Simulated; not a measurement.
**AlGaN2: moving N off its site**

AlGaN2, P-4m2, a = 3.115 Å, c = 4.384 Å. The structure is a Materials Project entry; whether it is the stable form wasn't checked. The program: LDA, PAW, 420 eV, Γ-centred 8×8×6 mesh on 4 atoms, Gaussian smearing 0.05 eV; no spin polarisation.

```xyz
4
Lattice="3.1153 0.0000 0.0000 0.0000 3.1153 0.0000 0.0000 0.0000 4.3843" Properties=species:S:1:pos:R:3 pbc="T T T"
Al    1.5576    1.5576    2.1922
Ga    0.0000    0.0000    0.0000
N     1.5576    0.0000    3.2446
N     0.0000    1.5576    1.1397
```

Atom 3 (N) moves by x along the unit vector (0.707, 0.707, 0.000), with its periodic images; all else is held. y is the free energy of the cell over the start, F the force along the path summed over the moved atoms. Symmetry makes y even in x.

| x (Å) | y (meV) | F (eV/Å) |
| --- | --- | --- |
| -0.300 | ? | ? |
| -0.180 | 264.8 | 2.90 |
| -0.060 | 29.8 | 0.99 |
| 0.000 | 0.0 | 0.00 |
| 0.090 | 66.9 | -1.48 |
| 0.120 | 118.6 | -1.96 |
| 0.150 | 184.6 | -2.44 |
| 0.210 | 358.7 | -3.35 |
| 0.240 | 465.8 | -3.79 |
| 0.270 | 585.7 | -4.20 |

Question: Fit y = c2 x² + c4 x⁴ to the energies of the other rows, give the force constant, and predict energy and force of the missing row.

Answer: Least squares on the rows shown. y = 8284.1 x² − 3425.3 x⁴. The force constant is 2 c2 = 16.6 eV/Å² (for all images moving together, not for a lone atom). The force −dy/dx at the missing row is 4.60 eV/Å (computed 4.60). At x = -0.300 the fit asked for gives 717.8 meV. The run gave 717.8 meV, the same to the digits shown.

Cost: 10 runs of about 1.6 core-minutes in all, on Intel Xeon Platinum 8488C (Sapphire Rapids) (shared hosts).

The nitrogen sits in a stiff, single-well potential along this line: the energy rises at every displacement computed, and the restoring force grows slightly more slowly than linearly. The stiffness reflects short, polar covalent bonds to Al and Ga, in which small, strongly electronegative N resists both compression and stretching.

The negative quartic term, -3425.3 x⁴, is a modest softening and probably has a geometric origin. The path points between one Al and one Ga neighbour of the N tetrahedron, not straight at either, so the approached bonds shorten less than the displacement alone would suggest, while the two bonds left behind weaken as they stretch. Odd terms from the individual bonds cancel between opposite displacements, but their anharmonicity still enters at fourth order.

The good prediction at -0.300 Å supports the quartic form near the site, but the turnover it implies at larger displacement is a product of truncating the series and gives no barrier for nitrogen migration.
